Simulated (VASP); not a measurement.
# Sr3SnO (Pm-3m) in VASP: further runs, part 2 of 2

VASP 6.6.1. The steps go on from the part before.

### 4 Relaxation of cell and atoms, BLYP

INCAR reads:

```
AGGAC = 1.0 ; AGGAX = 1.0
ALDAC = 0.0 ; ALDAX = 1.0
ALGO = Normal ; EDIFF = 1E-7
EDIFFG = -0.01 ; ENCUT = 600
GGA = B5 ; IBRION = 2
ISIF = 3 ; ISMEAR = -1
LASPH = True ; LCHARG = False
LREAL = False ; LWAVE = False
NELM = 100 ; NSW = 40
PREC = Accurate ; SIGMA = 0.05
```

KPOINTS reads:

```
k-points
0
Gamma
  5 5 5
```

POSCAR reads:

```
Sr3SnO
1.0
    5.1200000000      0.0000000000      0.0000000000
    0.0000000000      5.1200000000      0.0000000000
    0.0000000000      0.0000000000      5.1200000000
Sn Sr O
1 3 1
Direct
    0.0000000000      0.0000000000      0.0000000000
    0.5000000000      0.5000000000      0.0000000000
    0.5000000000      0.0000000000      0.5000000000
    0.0000000000      0.5000000000      0.5000000000
    0.5000000000      0.5000000000      0.5000000000
```

Potentials or basis: VASP PAW PBE potentials, release 64 (Sn_d, Sr_sv, O).

Started as:

```console
> cat potpaw_PBE.64/Sn_d/POTCAR potpaw_PBE.64/Sr_sv/POTCAR potpaw_PBE.64/O/POTCAR > POTCAR
> mpirun -np 1 vasp_std > vasp.out
```

OUTCAR:

```text
EDIFF = 1E-7
   EDIFFG = -0.01
   ENCUT = 600
   GGA = B5
   IBRION = 2
   ISIF = 3
   ISMEAR = -1
   LASPH = True
   LREAL = False
   NELM = 100
   NSW = 40
   PREC = Accurate

 ion  position               nearest neighbor table
   1  0.000  0.000  0.000-   2 3.62   3 3.62   4 3.62   3 3.62   4 3.62   2 3.62   4 3.62   4 3.62
                             2 3.62   3 3.62   3 3.62   2 3.62
   2  0.500  0.500  0.000-   5 2.56   5 2.56   4 3.62   1 3.62   3 3.62   4 3.62   3 3.62   1 3.62
                             3 3.62   3 3.62   1 3.62   4 3.62   4 3.62   1 3.62
   3  0.500  0.000  0.500-   5 2.56   5 2.56   4 3.62   1 3.62   1 3.62   2 3.62   2 3.62   4 3.62
                             2 3.62   2 3.62   1 3.62   4 3.62   1 3.62   4 3.62
   4  0.000  0.500  0.500-   5 2.56   5 2.56   3 3.62   1 3.62   1 3.62   2 3.62   1 3.62   3 3.62
                             1 3.62   2 3.62   3 3.62   2 3.62   2 3.62   3 3.62
   5  0.500  0.500  0.500-   2 2.56   3 2.56   4 2.56   2 2.56   3 2.56   4 2.56

  LATTYP: Found a simple cubic cell.
 ALAT       =     5.1200000000

  Lattice vectors:

 A1 = (   5.1200000000,   0.0000000000,   0.0000000000)
 A2 = (   0.0000000000,   5.1200000000,   0.0000000000)
 A3 = (   0.0000000000,   0.0000000000,   5.1200000000)

Analysis of symmetry for initial positions (statically):
=====================================================================
 Subroutine PRICEL returns:
 Original cell was already a primitive cell.

 Routine SETGRP: Setting up the symmetry group for a
[... 168 lines left out ...]
  -------------------------------------------------------------------------------------
  Total        2.8532756      2.8532756      2.8532756     -0.0000000     -0.0000000     -0.0000000
  in kB       34.0599821     34.0599821     34.0599821     -0.0000000     -0.0000000     -0.0000000
  external PRESSURE =      34.0599821 kB  Pullay stress =       0.0000000 kB
[... 26 lines left out ...]
--------------------------------------- Ionic step        2  -------------------------------------------

 number of electron      50.0000006 magnetization

 E-fermi :   4.4744     XC(G=0):  -8.4974

 val. band max:        4.4144145970   @ k =   0.0000   0.0000   0.0000
 cond. band min:       4.4797089973   @ k =   0.0000   0.0000   0.0000
 fundamental gap:      0.0652944004
 Fermi energy:         4.4743638538

 k-point     1 :       0.0000    0.0000    0.0000
  band No.  band energies     occupation
      1     -31.8467      2.00000
      2     -31.7583      2.00000
      3     -31.7583      2.00000
      4     -15.9041      2.00000
      5     -15.9041      2.00000
      6     -15.9041      2.00000
[... 357 lines left out ...]
--------------------------------------- Ionic step        3  -------------------------------------------

 number of electron      50.0000001 magnetization

 Free energy of the ion-electron system (eV)
  ---------------------------------------------------
  ext. energy  EPLUGINS =         0.00000000
  ---------------------------------------------------
  free energy    TOTEN  =       -18.62633971 eV

  energy without entropy =      -18.62363899  energy(sigma->0) =      -18.62498935

 E-fermi :   4.5413     XC(G=0):  -8.5408

 val. band max:        4.4711098200   @ k =   0.0000   0.0000   0.0000
 cond. band min:       4.5517991937   @ k =   0.0000   0.0000   0.0000
 fundamental gap:      0.0806893738
 Fermi energy:         4.5413460612

 k-point     1 :       0.0000    0.0000    0.0000
  band No.  band energies     occupation
      1     -31.7588      2.00000
      2     -31.6661      2.00000
      3     -31.6661      2.00000
      4     -15.8360      2.00000
      5     -15.8360      2.00000
      6     -15.8360      2.00000
[... 351 lines left out ...]
  FREE ENERGIE OF THE ION-ELECTRON SYSTEM (eV)
  ---------------------------------------------------
  free  energy   TOTEN  =       -18.6263397087 eV

  energy  without entropy=      -18.6236389929  energy(sigma->0) =      -18.62498935

 reached required accuracy - stopping structural energy minimisation
```

OSZICAR:

```text
N       E                     dE             d eps       ncg     rms          rms(c)
DAV:   1     0.543646908910E+03    0.54365E+03   -0.25815E+04   600   0.198E+03
DAV:   2     0.460137238327E+02   -0.49763E+03   -0.48099E+03   670   0.518E+02
DAV:   3    -0.168955528785E+02   -0.62909E+02   -0.61805E+02   840   0.162E+02
[... 34 lines left out ...]
DAV:   7    -0.186263349229E+02   -0.58457E-05   -0.35093E-05   704   0.301E-02    0.243E-02
DAV:   8    -0.186263400951E+02   -0.51722E-05   -0.84532E-06   946   0.172E-02    0.527E-03
DAV:   9    -0.186263397874E+02    0.30763E-06   -0.42832E-07   516   0.364E-03    0.264E-03
DAV:  10    -0.186263396719E+02    0.11550E-06   -0.36452E-07   766   0.226E-03    0.110E-03
DAV:  11    -0.186263397087E+02   -0.36768E-07   -0.20324E-08   336   0.868E-04
   3 F= -.18626340E+02 E0= -.18624989E+02  d E =-.981940E-01
```

Wall time 2.9 min (1 thread of AMD EPYC 9R45 (Zen 5), shared host); peak memory 0.26 GiB.

Results:

| Item | Value |
| --- | --- |
| Free energy | -18.6263 eV |
| Relaxed volume | 28.80 Å³/atom |
| Relaxed cell | a = 5.242 Å, b = 5.242 Å, c = 5.242 Å, α = 90.00°, β = 90.00°, γ = 90.00° |
| Space group after relaxing (to 0.05 Å) | Pm-3m (No. 221) |
| Energy gained by relaxing | 19.6 meV/atom |
| Ionic steps | 3 |
| Pressure after relaxing | 0.0 GPa |
| Band gap on the k mesh | none (metal or under the smearing width) |

Step by step:
| step | energy change (eV) | largest force (eV/Å) | pressure (GPa) | volume (Å³) |
| --- | --- | --- | --- | --- |
| 1 | 0.0000 | 0.0000 | 3.41 | 134.22 |
| 2 | -0.0960 | 0.0000 | -0.44 | 145.61 |
| 3 | -0.0982 | 0.0000 | 0.00 | 144.01 |

Final structure:
```cif
data_structure
_symmetry_space_group_name_H-M 'P 1'
_symmetry_Int_Tables_number 1
_cell_length_a 5.2416
_cell_length_b 5.2416
_cell_length_c 5.2416
_cell_angle_alpha 90.000
_cell_angle_beta 90.000
_cell_angle_gamma 90.000
_cell_volume 144.01
loop_
_atom_site_label
_atom_site_type_symbol
_atom_site_fract_x
_atom_site_fract_y
_atom_site_fract_z
_atom_site_occupancy
Sn1 Sn 0.00000 0.00000 0.00000 1
Sr1 Sr 0.50000 0.50000 0.00000 1
Sr2 Sr 0.50000 0.00000 0.50000 1
Sr3 Sr 0.00000 0.50000 0.50000 1
O1 O 0.50000 0.50000 0.50000 1
```

Levels at points of the mesh, in eV from the Fermi level:
| k point | band 21 | band 22 | band 23 | band 24 | band 25 | band 26 | band 27 | band 28 | band 29 | band 30 |
| --- | --- | --- | --- | --- | --- | --- | --- | --- | --- | --- |
| (0.00, 0.00, 0.00) | -3.58 | -3.58 | -0.07 | -0.07 | 0.01 | 0.01 | 0.01 | 0.61 | 0.61 | 0.61 |

Caveat: the PAW data sets were made with another functional, which shifts forces and pressure a little.

### 5 The reference run

An earlier run on the cell as given: functional PBE; potentials or basis VASP PAW PBE potentials, release 64 (Sn_d, Sr_sv, O); cutoff 520 eV; k mesh 5 × 5 × 5; occupations fermi-dirac, width 0.05 eV; no spin polarisation.

- Pressure: 1.6 GPa
- Band gap on the k mesh: none (metal or under the smearing width)

### 6 The runs side by side

```csv
task,level,cell,cutoff (eV),gap on the mesh (eV),pressure (GPa),relaxed volume (Å³/atom)
relaxation of cell and atoms,RPBE,relaxed,600,none,0.0,28.92
relaxation of cell and atoms,revPBE,relaxed,600,none,0.0,28.62
relaxation of cell and atoms,BLYP,relaxed,600,none,0.0,28.80
single point,PBE,as given,520,none,1.6,-
```

Alike in all rows: potentials or basis VASP PAW PBE potentials, release 64 (Sn_d, Sr_sv, O); no spin polarisation; k mesh 5 × 5 × 5; smearing fermi-dirac 0.05 eV.

Caveats: the PAW data sets were made with another functional, which shifts forces and pressure a little (some runs).

Total energies depend on the potentials used, so only differences within one code and one set of settings carry meaning.
